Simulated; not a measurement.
**GdAg (Pm-3m): majority and minority states**

```xyz
2
Lattice="3.6530 0.0000 0.0000 0.0000 3.6530 0.0000 0.0000 0.0000 3.6530" Properties=species:S:1:pos:R:3 pbc="T T T"
Gd    1.8265    1.8265    1.8265
Ag    0.0000    0.0000    0.0000
```

The geometry is a structure as deposited in COD, held fixed and not relaxed.

Settings: PBE, 9×9×9 k mesh, Fermi–Dirac smearing of 0.1 eV. LAPW is all-electron LAPW. Site moments are integrated in spheres about the atoms. Start moments (μB): Gd1 7.

Give the density of states by spin, smoothed by a Gaussian of 0.15 eV.


```json
{"E − E_F (eV)": "-7.00", "majority (states/eV/cell)": "0.00", "minority (states/eV/cell)": "0.00"}
{"E − E_F (eV)": "-6.70", "majority (states/eV/cell)": "0.00", "minority (states/eV/cell)": "0.00"}
{"E − E_F (eV)": "-6.40", "majority (states/eV/cell)": "0.00", "minority (states/eV/cell)": "0.00"}
{"E − E_F (eV)": "-6.10", "majority (states/eV/cell)": "0.03", "minority (states/eV/cell)": "0.00"}
{"E − E_F (eV)": "-5.80", "majority (states/eV/cell)": "0.11", "minority (states/eV/cell)": "0.04"}
{"E − E_F (eV)": "-5.50", "majority (states/eV/cell)": "1.40", "minority (states/eV/cell)": "0.49"}
{"E − E_F (eV)": "-5.20", "majority (states/eV/cell)": "5.93", "minority (states/eV/cell)": "4.21"}
{"E − E_F (eV)": "-4.90", "majority (states/eV/cell)": "9.02", "minority (states/eV/cell)": "7.41"}
{"E − E_F (eV)": "-4.60", "majority (states/eV/cell)": "17.02", "minority (states/eV/cell)": "3.83"}
{"E − E_F (eV)": "-4.30", "majority (states/eV/cell)": "6.82", "minority (states/eV/cell)": "1.10"}
{"E − E_F (eV)": "-4.00", "majority (states/eV/cell)": "0.53", "minority (states/eV/cell)": "0.25"}
{"E − E_F (eV)": "-3.70", "majority (states/eV/cell)": "0.28", "minority (states/eV/cell)": "0.21"}
{"E − E_F (eV)": "-3.40", "majority (states/eV/cell)": "0.33", "minority (states/eV/cell)": "0.25"}
{"E − E_F (eV)": "-3.10", "majority (states/eV/cell)": "0.42", "minority (states/eV/cell)": "0.32"}
{"E − E_F (eV)": "-2.80", "majority (states/eV/cell)": "0.57", "minority (states/eV/cell)": "0.46"}
{"E − E_F (eV)": "-2.50", "majority (states/eV/cell)": "0.63", "minority (states/eV/cell)": "0.65"}
{"E − E_F (eV)": "-2.20", "majority (states/eV/cell)": "0.27", "minority (states/eV/cell)": "0.56"}
{"E − E_F (eV)": "-1.90", "majority (states/eV/cell)": "0.17", "minority (states/eV/cell)": "0.19"}
{"E − E_F (eV)": "-1.60", "majority (states/eV/cell)": "0.23", "minority (states/eV/cell)": "0.15"}
{"E − E_F (eV)": "-1.30", "majority (states/eV/cell)": "0.38", "minority (states/eV/cell)": "0.19"}
{"E − E_F (eV)": "-1.00", "majority (states/eV/cell)": "0.65", "minority (states/eV/cell)": "0.33"}
{"E − E_F (eV)": "-0.70", "majority (states/eV/cell)": "0.86", "minority (states/eV/cell)": "0.63"}
{"E − E_F (eV)": "-0.40", "majority (states/eV/cell)": "0.78", "minority (states/eV/cell)": "0.97"}
{"E − E_F (eV)": "-0.10", "majority (states/eV/cell)": "0.74", "minority (states/eV/cell)": "1.03"}
{"E − E_F (eV)": "0.20", "majority (states/eV/cell)": "1.38", "minority (states/eV/cell)": "2.79"}
{"E − E_F (eV)": "0.50", "majority (states/eV/cell)": "1.26", "minority (states/eV/cell)": "14.91"}
{"E − E_F (eV)": "0.80", "majority (states/eV/cell)": "0.33", "minority (states/eV/cell)": "6.28"}
{"E − E_F (eV)": "1.10", "majority (states/eV/cell)": "0.76", "minority (states/eV/cell)": "1.95"}
{"E − E_F (eV)": "1.40", "majority (states/eV/cell)": "1.15", "minority (states/eV/cell)": "0.85"}
{"E − E_F (eV)": "1.70", "majority (states/eV/cell)": "0.75", "minority (states/eV/cell)": "0.21"}
{"E − E_F (eV)": "2.00", "majority (states/eV/cell)": "0.80", "minority (states/eV/cell)": "0.91"}
{"E − E_F (eV)": "2.30", "majority (states/eV/cell)": "0.98", "minority (states/eV/cell)": "1.03"}
{"E − E_F (eV)": "2.60", "majority (states/eV/cell)": "0.77", "minority (states/eV/cell)": "0.78"}
{"E − E_F (eV)": "2.90", "majority (states/eV/cell)": "0.85", "minority (states/eV/cell)": "0.91"}
{"E − E_F (eV)": "3.20", "majority (states/eV/cell)": "1.20", "minority (states/eV/cell)": "0.90"}
{"E − E_F (eV)": "3.50", "majority (states/eV/cell)": "1.25", "minority (states/eV/cell)": "0.68"}
{"E − E_F (eV)": "3.80", "majority (states/eV/cell)": "0.82", "minority (states/eV/cell)": "0.75"}
{"E − E_F (eV)": "4.10", "majority (states/eV/cell)": "0.39", "minority (states/eV/cell)": "1.10"}
{"E − E_F (eV)": "4.40", "majority (states/eV/cell)": "0.15", "minority (states/eV/cell)": "1.22"}
```
Site moments (μB): Gd1 7.03, Ag2 0.02. Cell moment 7.15 μB.

Löwdin populations of d and f shells (filled inner shells left out):

```csv
shell,up,down
Gd1 5d,1.26,0.96
Gd1 4f,6.99,0.17
Ag2 4d,4.86,4.86
```

Without U a semilocal functional puts the f levels too near the Fermi level, which can change moments and the order of magnetic states; site and cell moments are spin moments. Spin–orbit coupling is left out although heavy atoms are present. With open f shells a run can end in a state that isn't the lowest. The magnetic state is the one that this cell and start allow. It needn't be the compound's measured order, which may need a larger cell or be absent.

Timing: the run behind this (2 atoms in its input) took 40 s (wall time) on one thread of Arm Neoverse V2, with a peak memory of 0.48 GiB. Launch command: `dft run input.yaml --threads 1 --pin off --max-ram 3072MiB --backend cpu --events-out ev --progress --plain --runs-dir out`. The host was shared, and the program was a development build.
